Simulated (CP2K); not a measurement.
# InRh (Pm-3m) in CP2K: reference runs

Reference runs on InRh: the cell as given and a disturbed copy, and energy against volume gives the equilibrium volume and stiffness.

All numbers are computed with CP2K 2026.2; they aren't measurements. Logs are shortened: lines on timing, memory, paths and dates and some standing lists are left out, and cuts for length are marked.

## Step 1: Starting point

The structure is cubic, space group Pm-3m (No. 221). The conventional cell has a = 3.196 Å, b = 3.196 Å, c = 3.196 Å, α = 90.00°, β = 90.00°, γ = 90.00°. Around In (site symmetry m-3m) lie 8 Rh at 2.77 Å. Rh (site symmetry m-3m) is surrounded by 8 In at 2.77 Å.

## Step 2: Single point, PBE

Contents of inrh_scf.inp:

```
&GLOBAL
  PROJECT inrh_scf
  RUN_TYPE ENERGY_FORCE
  PRINT_LEVEL LOW
&END GLOBAL
&FORCE_EVAL
  METHOD QS
  STRESS_TENSOR ANALYTICAL
  &DFT
    BASIS_SET_FILE_NAME BASIS_MOLOPT_UZH
    POTENTIAL_FILE_NAME POTENTIAL_UZH
    &MGRID
      CUTOFF 450
      REL_CUTOFF 60
      NGRIDS 5
    &END MGRID
    &QS
      METHOD GPW
      EPS_DEFAULT 1.0E-10
    &END QS
    &KPOINTS
      SCHEME MONKHORST-PACK 8 8 8
      GAMMA_CENTERED T
      SYMMETRY T
      SYMMETRY_BACKEND SPGLIB
    &END KPOINTS
    &SCF
      SCF_GUESS ATOMIC
      EPS_SCF 1.0E-6
      MAX_SCF 100
      ADDED_MOS 13
      CHOLESKY OFF
      EPS_EIGVAL 1.0E-7
      &DIAGONALIZATION ON
        ALGORITHM STANDARD
      &END DIAGONALIZATION
      &MIXING ON
        METHOD BROYDEN_MIXING
        ALPHA 0.4
        BETA 1.5
        NBUFFER 8
      &END MIXING
      &SMEAR ON
        METHOD FERMI_DIRAC
        ELECTRONIC_TEMPERATURE [K] 580.226
      &END SMEAR
    &END SCF
    &XC
      &XC_FUNCTIONAL PBE
      &END XC_FUNCTIONAL
    &END XC
    &PRINT
      &KPOINTS ON
      &END KPOINTS
      &MULLIKEN ON
      &END MULLIKEN
      &MO ON
        ENERGIES T
        OCCUPATION_NUMBERS T
        &EACH
          QS_SCF 0
        &END EACH
        ADD_LAST NUMERIC
      &END MO
      &LOWDIN ON
      &END LOWDIN
      &HIRSHFELD ON
        SHAPE_FUNCTION DENSITY
      &END HIRSHFELD
    &END PRINT
  &END DFT
  &SUBSYS
    &CELL
      A 3.1960000000 0.0000000000 0.0000000000
      B 0.0000000000 3.1960000000 0.0000000000
      C 0.0000000000 0.0000000000 3.1960000000
      PERIODIC XYZ
    &END CELL
    &COORD
      SCALED
      In  0.5000000000 0.5000000000 0.5000000000
      Rh  0.0000000000 0.0000000000 0.0000000000
    &END COORD
    &KIND In
      BASIS_SET TZVP-MOLOPT-PBE-GTH-q13
      POTENTIAL GTH-PBE-q13
    &END KIND
    &KIND Rh
      BASIS_SET TZVP-MOLOPT-PBE-GTH-q17
      POTENTIAL GTH-PBE-q17
    &END KIND
    &PRINT
      &ATOMIC_COORDINATES ON
      &END ATOMIC_COORDINATES
      &CELL ON
      &END CELL
      &SYMMETRY ON
      &END SYMMETRY
    &END PRINT
  &END SUBSYS
  &PRINT
    &FORCES ON
    &END FORCES
    &STRESS_TENSOR ON
    &END STRESS_TENSOR
  &END PRINT
&END FORCE_EVAL
```

Potentials or basis: POTENTIAL_UZH In GTH-PBE-q13, Rh GTH-PBE-q17; TZVP-MOLOPT-PBE-GTH basis.

The run is started by

```console
$ OMP_NUM_THREADS=1 cp2k.psmp -i inrh_scf.inp -o inrh_scf.out
```

inrh_scf.out:

```text

 CP2K| version string:                                       CP2K version 2026.2
 CP2K| Input file name                                              inrh_scf.inp

 GLOBAL| Force Environment number                                              1
 GLOBAL| Basis set file name                                    BASIS_MOLOPT_UZH
 GLOBAL| Potential file name                                       POTENTIAL_UZH
 GLOBAL| MM Potential file name                                     MM_POTENTIAL
 GLOBAL| Coordinate file name                                      __STD_INPUT__
 GLOBAL| Method name                                                        CP2K
 GLOBAL| Project name                                                   inrh_scf
 GLOBAL| Run type                                                   ENERGY_FORCE
 GLOBAL| FFT library                                                       FFTW3
[... 6 lines left out ...]
 GLOBAL| Total number of message passing processes                             1
 GLOBAL| Number of threads for this process                                    1
 GLOBAL| CPU model name                          Intel(R) Xeon(R) Platinum 8488C

 CELL| Volume [angstrom^3]:                                            32.645274
 CELL| Vector a [angstrom]:       3.196     0.000     0.000   |a| =     3.196000
 CELL| Vector b [angstrom]:       0.000     3.196     0.000   |b| =     3.196000
 CELL| Vector c [angstrom]:       0.000     0.000     3.196   |c| =     3.196000
 CELL| Angle (b,c), alpha [degree]:                                    90.000000
 CELL| Angle (a,c), beta  [degree]:                                    90.000000
 CELL| Angle (a,b), gamma [degree]:                                    90.000000
 CELL| Numerically orthorhombic:                                             YES
 CELL| Periodicity                                                           XYZ

 CELL_REF| Volume [angstrom^3]:                                        32.645274
 CELL_REF| Vector a [angstrom     3.196     0.000     0.000   |a| =     3.196000
 CELL_REF| Vector b [angstrom     0.000     3.196     0.000   |b| =     3.196000
 CELL_REF| Vector c [angstrom     0.000     0.000     3.196   |c| =     3.196000
 CELL_REF| Angle (b,c), alpha [degree]:                                90.000000
 CELL_REF| Angle (a,c), beta  [degree]:                                90.000000
 CELL_REF| Angle (a,b), gamma [degree]:                                90.000000
 CELL_REF| Numerically orthorhombic:                                         YES
 CELL_REF| Periodicity                                                       XYZ

[... 9 lines left out ...]

  Total number of            - Atomic kinds:                                   2
                             - Atoms:                                          2
                             - Shell sets:                                     2
                             - Shells:                                        21
                             - Primitive Cartesian functions:                 13
                             - Cartesian basis functions:                     81
                             - Spherical basis functions:                     69

  Maximum angular momentum of- Orbital basis functions:                        3
                             - Local part of the GTH pseudopotential:          2
                             - Non-local part of the GTH pseudopotential:      4

 MODULE QUICKSTEP: ATOMIC COORDINATES IN ANGSTROM

   Atom Kind Element         X             Y             Z       Z(eff)     Mass
      1    1 In   49      1.598000      1.598000      1.598000  13.0000 114.8180
      2    2 Rh   45      0.000000      0.000000      0.000000  17.0000 102.9055

 Crystal Symmetry Information
       International Symbol:                                               Pm-3m
       Point Group Symbol:                                                  m-3m
       Schoenflies Symbol:                                                  Oh^1
       Number of Symmetry Operations:                                         48

 SCF PARAMETERS         Density guess:                                    ATOMIC
                        --------------------------------------------------------
                        max_scf:                                             100
[... 7 lines left out ...]
                        --------------------------------------------------------
                        level_shift [a.u.]:                             0.000000
                        added MOs                                        13    0
                        --------------------------------------------------------
                        Mixing method:                            BROYDEN_MIXING
                                                charge density mixing in g-space
                        --------------------------------------------------------
                        Smear method:                                FERMI_DIRAC
                        Electronic temperature [K]:                        580.2
                        Electronic temperature [a.u.]:                  1.84E-03
                        Accuracy threshold:                             1.00E-10
                        --------------------------------------------------------
                        No outer SCF

 *******************************************************************************
                                    Kpoints
 *******************************************************************************
 BRILLOUIN| K-point scheme                                        Monkhorst-Pack
 BRILLOUIN| K-Point grid                                             8    8    8
 BRILLOUIN| Gamma-centered k-point mesh                                     ON
 BRILLOUIN| K-point symmetry accuracy                               0.100000E-05
 BRILLOUIN| K-Point point group symmetrization                                ON
 BRILLOUIN| Symmetry backend                                             SPGLIB
 BRILLOUIN| Symmetry reduction method                                    SPGLIB
 BRILLOUIN| Wavefunction type                                            COMPLEX
 BRILLOUIN| List of Kpoints [2 Pi/Bohr]                                       35
 BRILLOUIN| Number           Weight            X              Y              Z
 BRILLOUIN|     1           0.01562       -0.37500       -0.37500       -0.37500
 BRILLOUIN|     2           0.04688       -0.37500       -0.37500       -0.25000
 BRILLOUIN|     3           0.04688       -0.37500       -0.37500       -0.12500
 BRILLOUIN|     4           0.02344       -0.37500       -0.37500        0.00000
 BRILLOUIN|     5           0.02344       -0.37500       -0.37500        0.50000
 BRILLOUIN|     6           0.04688       -0.37500       -0.25000       -0.25000
[... 27 lines left out ...]
 BRILLOUIN|    34           0.00586        0.00000        0.50000        0.50000
 BRILLOUIN|    35           0.00195        0.50000        0.50000        0.50000
 *******************************************************************************

 Extrapolation method: initial_guess

 Number of electrons:                                                         30
 Number of occupied orbitals:                                                 15
 Number of molecular orbitals:                                                28

 Number of orbital functions:                                                 69
 Number of independent orbital functions:                                     69

 SCF WAVEFUNCTION OPTIMIZATION

  Step     Update method      Time    Convergence         Total energy    Change
  ------------------------------------------------------------------------------
     1 NoMix/Diag. 0.40E+00    6.7     1.37374496      -166.3512694174 -1.66E+02
     2 Broy./Diag. 0.40E+00    5.7     0.02581944      -166.6684519189 -3.17E-01
     3 Broy./Diag. 0.40E+00    5.4     0.03780329      -166.1627246219  5.06E-01
     4 Broy./Diag. 0.40E+00    5.7     0.01599477      -165.8466181464  3.16E-01
     5 Broy./Diag. 0.40E+00    5.9     0.00197234      -165.8811907295 -3.46E-02
     6 Broy./Diag. 0.40E+00    5.5     0.00076913      -165.8888487545 -7.66E-03
     7 Broy./Diag. 0.40E+00    5.8     0.00088105      -165.8923600664 -3.51E-03
     8 Broy./Diag. 0.40E+00    5.6     0.00008655      -165.8919815399  3.79E-04
     9 Broy./Diag. 0.40E+00    5.7     0.00003726      -165.8919374132  4.41E-05
    10 Broy./Diag. 0.40E+00    5.6     0.00000386      -165.8919567018 -1.93E-05
    11 Broy./Diag. 0.40E+00    5.5     0.00000521      -165.8919579967 -1.29E-06
    12 Broy./Diag. 0.40E+00    5.8     0.00000035      -165.8919588419 -8.45E-07

  *** SCF run converged in    12 steps ***

  Electronic density on regular grids:        -29.9999999997        0.0000000003
  Core density on regular grids:               29.9999999981       -0.0000000019
  Total charge density on r-space grids:       -0.0000000017
  Total charge density g-space grids:          -0.0000000017

  Overlap energy of the core charge distribution:               0.00000000000244
  Self energy of the core charge distribution:               -287.31193391363507
  Core Hamiltonian energy:                                     75.12268838171012
  Hartree energy:                                              65.16127362018015
  Exchange-correlation energy:                                -18.86359837063963
  Electronic entropic energy:                                  -0.00038855952536
  Fermi energy:                                                 0.50178766986271

  Total energy:                                              -165.89195884189562
  Total energy (extrapolated to T->0):                       -165.89176456213292

 MO| EIGENVALUES AND OCCUPATION NUMBERS FOR K POINT 1
 MO|
 MO|  Index      Eigenvalue [a.u.]        Eigenvalue [eV]             Occupation
 MO|      1              -2.371004             -64.518303               2.000000
 MO|      2              -1.196678             -32.563257               2.000000
 MO|      3              -1.196673             -32.563139               2.000000
 MO|      4              -1.196673             -32.563139               2.000000
 MO|      5              -0.050481              -1.373668               2.000000
 MO|      6              -0.048932              -1.331506               2.000000
[... 462 lines left out ...]
 MO|     27               1.371762              37.327546               0.000000
 MO|     28               1.396978              38.013695               0.000000
 MO| Sum:                                                              31.988772
 MO| E(Fermi):            0.501788 a.u.         13.654337 eV

 [... the levels of further k-points ...]

 !-----------------------------------------------------------------------------!
                     Mulliken Population Analysis

 #  Atom  Element  Kind  Atomic population                           Net charge
       1     In       1         12.964957                              0.035043
       2     Rh       2         17.035043                             -0.035043
 # Total charge                             30.000000                  0.000000

 !-----------------------------------------------------------------------------!

 !-----------------------------------------------------------------------------!
                           Hirshfeld Charges

  #Atom  Element  Kind  Ref Charge     Population                    Net charge
      1       In     1      13.000         12.903                         0.097
      2       Rh     2      17.000         17.097                        -0.097

  Total Charge                                                           -0.000
 !-----------------------------------------------------------------------------!

 LOWDIN POPULATION ANALYSIS

 #  Atom  Element  Kind  Atomic population                           Net charge
       1     In       1         12.965841                              0.034159
       2     Rh       2         17.034159                             -0.034159
 # Total charge                             30.000000                  0.000000

 ENERGY| Total FORCE_EVAL ( QS ) energy [hartree]           -165.891960038167753

 FORCES| Atomic forces [hartree/bohr]
 FORCES|   Atom     x               y               z               |f|
 FORCES|      1  4.09604341E-13  4.71913968E-13  3.54746604E-13   7.18556652E-13
 FORCES|      2  6.17545054E-10  6.17496173E-10  6.17602430E-10   1.06962432E-09
 FORCES| Sum     6.17954658E-10  6.17968087E-10  6.17957177E-10
 FORCES| Total atomic force                                       1.07033807E-09

 STRESS| Analytical stress tensor [bar]
 STRESS|                        x                   y                   z
 STRESS|      x        8.53766752070E+04   3.89089815598E-04   3.84826900306E-04
 STRESS|      y        3.89089815598E-04   8.53766748277E+04   3.93198926776E-04
 STRESS|      z        3.84826900306E-04   3.93198926776E-04   8.53766941652E+04
 STRESS| 1/3 Trace                                             8.53766813999E+04
 STRESS| Determinant                                           6.22325804454E+14

 STRESS| Eigenvectors and eigenvalues of the analytical stress tensor [bar]
 STRESS|                        1                   2                   3
 STRESS| Eigenvalues   8.53766745836E+04   8.53766754349E+04   8.53766941813E+04
 STRESS|      x          -0.530189917883      0.847626220004      0.020698843842
 STRESS|      y           0.847853224814      0.529825816927      0.020724692745
 STRESS|      z          -0.006600011125     -0.028537604646      0.999570930437
```

Wall time 89 s (1 thread of Intel Xeon Platinum 8488C (Sapphire Rapids), shared host); peak memory 0.47 GiB.

Results:

| Property | Result |
| --- | --- |
| Free energy | -4514.1498 eV |
| Pressure | 8.5 GPa |
| Band gap on the k mesh | none (metal or under the smearing width) |
| Mulliken charges | In +0.04; Rh -0.04 e |
| Hirshfeld charges | In +0.10; Rh -0.10 e |

Caveat: Mulliken charges move with the basis; the basis of atomic orbitals isn't converged, which shifts pressures, moduli and gaps.

## Step 3: Single point, PBE, 16.32 Å³/atom

Contents of inrh_eos.inp:

```
&GLOBAL
  PROJECT inrh_eos
  RUN_TYPE ENERGY_FORCE
  PRINT_LEVEL LOW
&END GLOBAL
&FORCE_EVAL
  METHOD QS
  STRESS_TENSOR ANALYTICAL
  &DFT
    BASIS_SET_FILE_NAME BASIS_MOLOPT_UZH
    POTENTIAL_FILE_NAME POTENTIAL_UZH
    &MGRID
      CUTOFF 450
      REL_CUTOFF 60
      NGRIDS 4
    &END MGRID
    &QS
      METHOD GPW
      EPS_DEFAULT 1.0E-10
    &END QS
    &KPOINTS
      SCHEME MONKHORST-PACK 8 8 8
      GAMMA_CENTERED T
      SYMMETRY T
      SYMMETRY_BACKEND SPGLIB
    &END KPOINTS
    &SCF
      SCF_GUESS ATOMIC
      EPS_SCF 1.0E-6
      MAX_SCF 100
      ADDED_MOS 13
      CHOLESKY OFF
      EPS_EIGVAL 1.0E-7
      &DIAGONALIZATION ON
        ALGORITHM STANDARD
      &END DIAGONALIZATION
      &MIXING ON
        METHOD BROYDEN_MIXING
        ALPHA 0.4
        BETA 1.5
        NBUFFER 8
      &END MIXING
      &SMEAR ON
        METHOD FERMI_DIRAC
        ELECTRONIC_TEMPERATURE [K] 580.226
      &END SMEAR
    &END SCF
    &XC
      &XC_FUNCTIONAL
        &GGA_X_PBE
        &END GGA_X_PBE
        &GGA_C_PBE
        &END GGA_C_PBE
      &END XC_FUNCTIONAL
    &END XC
    &PRINT
      &KPOINTS ON
      &END KPOINTS
      &MULLIKEN ON
      &END MULLIKEN
      &MO ON
        ENERGIES T
        OCCUPATION_NUMBERS T
        &EACH
          QS_SCF 0
        &END EACH
        ADD_LAST NUMERIC
      &END MO
    &END PRINT
  &END DFT
  &SUBSYS
    &CELL
      A 3.1960000000 0.0000000000 0.0000000000
      B 0.0000000000 3.1960000000 0.0000000000
      C 0.0000000000 0.0000000000 3.1960000000
      PERIODIC XYZ
    &END CELL
    &COORD
      SCALED
      In  0.5000000000 0.5000000000 0.5000000000
      Rh  0.0000000000 0.0000000000 0.0000000000
    &END COORD
    &KIND In
      BASIS_SET TZVP-MOLOPT-PBE-GTH-q13
      POTENTIAL GTH-PBE-q13
    &END KIND
    &KIND Rh
      BASIS_SET TZVP-MOLOPT-PBE-GTH-q17
      POTENTIAL GTH-PBE-q17
    &END KIND
    &PRINT
      &ATOMIC_COORDINATES ON
      &END ATOMIC_COORDINATES
      &CELL ON
      &END CELL
      &SYMMETRY ON
      &END SYMMETRY
    &END PRINT
  &END SUBSYS
  &PRINT
    &FORCES ON
    &END FORCES
    &STRESS_TENSOR ON
    &END STRESS_TENSOR
  &END PRINT
&END FORCE_EVAL
```

Potentials or basis: POTENTIAL_UZH In GTH-PBE-q13, Rh GTH-PBE-q17; TZVP-MOLOPT-PBE-GTH basis.

The run is started by

```console
$ OMP_NUM_THREADS=1 cp2k.psmp -i inrh_eos.inp -o inrh_eos.out
```

Wall time 92 s (1 thread of Intel Xeon Platinum 8488C (Sapphire Rapids), shared host); peak memory 0.47 GiB.

The run converged. Its results:

```
Free energy            : -4514.1496 eV
Pressure               : 8.5 GPa
Band gap on the k mesh : none (metal or under the smearing width)
Mulliken charges       : In +0.04; Rh -0.04 e
```

Caveat: Mulliken charges move with the basis; the basis of atomic orbitals isn't converged, which shifts pressures, moduli and gaps.

## Step 4: Single point, PBE, 16.00 Å³/atom (volume scaled by 0.98)

inrh_eos.inp, as its differences from that of step 3:

```diff
@@ -11,2 +11,3 @@
     POTENTIAL_FILE_NAME POTENTIAL_UZH
+    WFN_RESTART_FILE_NAME previous-RESTART.kp
     &MGRID
@@ -27,3 +28,3 @@
     &SCF
-      SCF_GUESS ATOMIC
+      SCF_GUESS RESTART
       EPS_SCF 1.0E-6
@@ -72,5 +73,5 @@
     &CELL
-      A 3.1960000000 0.0000000000 0.0000000000
-      B 0.0000000000 3.1960000000 0.0000000000
-      C 0.0000000000 0.0000000000 3.1960000000
+      A 3.1745496893 0.0000000000 0.0000000000
+      B 0.0000000000 3.1745496893 0.0000000000
+      C 0.0000000000 0.0000000000 3.1745496893
       PERIODIC XYZ
```

The run is started by

```console
$ OMP_NUM_THREADS=1 cp2k.psmp -i inrh_eos.inp -o inrh_eos.out
```

It took 1.9 min on 1 thread of Intel Xeon Platinum 8488C (Sapphire Rapids), shared host; peak memory 0.48 GiB.

The run converged. Its results:

| Property | Result |
| --- | --- |
| Free energy | -4514.1066 eV |
| Pressure | 12.6 GPa |
| Band gap on the k mesh | none (metal or under the smearing width) |
| Mulliken charges | In +0.04; Rh -0.04 e |

Caveat: Mulliken charges move with the basis; the basis of atomic orbitals isn't converged, which shifts pressures, moduli and gaps.

[end of part 1 of 2]
